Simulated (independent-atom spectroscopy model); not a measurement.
## PrAs: electron backscattering and penetration

Material: PrAs, density 6.647 g/cm³ (from a cell in the Crystallography Open Database). Monte Carlo simulation with 6000 electron tracks, free-atom Dirac elastic cross sections and the Joy-Luo stopping power; no straggling, secondaries or channelling.

Beam tilt 0° from the normal.

```tsv
beam (keV)	backscatter coefficient	mean exit energy / beam energy	depth holding 99 % of tracks (nm)	median deposition depth (nm)	radius holding 90 % of exits (nm)
5	0.38	0.73	170	49	84
7	0.39	0.73	270	81	140
15	0.39	0.73	910	270	490
```

Run: 0.97 s of CPU time on 1 thread of Intel(R) Xeon(R) Processor @ 2.60GHz (shared host), peak memory 0.87 GiB.
